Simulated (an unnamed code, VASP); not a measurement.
# GeSe in VASP and in the unnamed code

INCAR

```
PREC = Accurate
ENCUT = 520
EDIFF = 1E-6
ISMEAR = 0
SIGMA = 0.03
LREAL = False
LASPH = True
NELM = 100
ALGO = Normal
ISIF = 2
LWAVE = False
LCHARG = False
GGA = PE
IVDW = 12
NBANDS = 17
```

Contents of KPOINTS:

```
regular mesh
0
Gamma
  10 10 10
```

File POSCAR:

```
GeSe
1.0
    0.0000000000      2.7242000455      2.8927072649
    2.7242000455      0.0000000000      2.8927072649
    2.7242000455      2.7242000455      0.0000000000
Ge Se
1 1
Direct
    0.0000000000      0.0000000000      0.0000000000
    0.5000000000      0.5000000000      0.5000000000
```

Input for the unnamed code:

```yaml
crystal:
  lattice:
    - [0.0, 2.7242000455, 2.8927072649]
    - [2.7242000455, 0.0, 2.8927072649]
    - [2.7242000455, 2.7242000455, 0.0]
  atoms:
    - { symbol: Ge, position: [0.0, 0.0, 0.0] }
    - { symbol: Se, position: [0.5, 0.5, 0.5] }
basis:
  ecutwfc: 420
kpoints:
  mp_grid: { grid: [10, 10, 10] }
hamiltonian:
  xc: pbe
  dispersion: d3bj
scf:
  occupations: { method: gaussian, width: 0.03 }
output:
  forces: true
  stress: true
  eigenvalues: true
```

Change from the starting cell: strain -0.030 along x and y, +0.030 along z, atoms carried along.

Alike in both runs: task single point; functional PBE; dispersion D3(BJ); k mesh 10 × 10 × 10; occupations gaussian, width 0.03 eV; no spin polarisation.

|  | VASP | unnamed code |
| --- | --- | --- |
| version | VASP 6.6.1 | unnamed code |
| potentials or method | VASP PAW PBE potentials, release 64 (Ge_d, Se) | scalar-relativistic, plane waves, PAW |
| plane-wave cutoff (eV) | 520 | 420 |
| valence electrons in the cell | 20 | 30 |

VASP gave:

| Quantity | Value |
| --- | --- |
| gap on the k mesh at the Fermi level (eV) | 0.26 |
| least direct gap on the mesh (eV) | 0.44 |
| pressure (GPa) | 1.5 |
| largest component of the traceless stress (GPa) | 6.71 |

**Question.** Which values does the unnamed code return?

**Answer.** gap on the k mesh at the Fermi level (eV): 0.26; least direct gap on the mesh (eV): 0.44; pressure (GPa): 1.5; largest component of the traceless stress (GPa): 6.69.

The functional is the same, so the differences come from potentials, cutoffs and numerics. The two sets of potentials don't hold the same shells in valence.

A k mesh can miss the band edges.

Cost of the runs:

- unnamed code: 2.1 s of wall time on 1 thread (processor not recorded), started by `dft run input.yaml --threads 1 --pin off --max-ram 1228MiB --backend cpu --events-out ev --progress --plain --runs-dir out`.

Each time is that of a single run on a shared host, so it is rough. A run may also have computed things that aren't shown. The unnamed code was a development build.
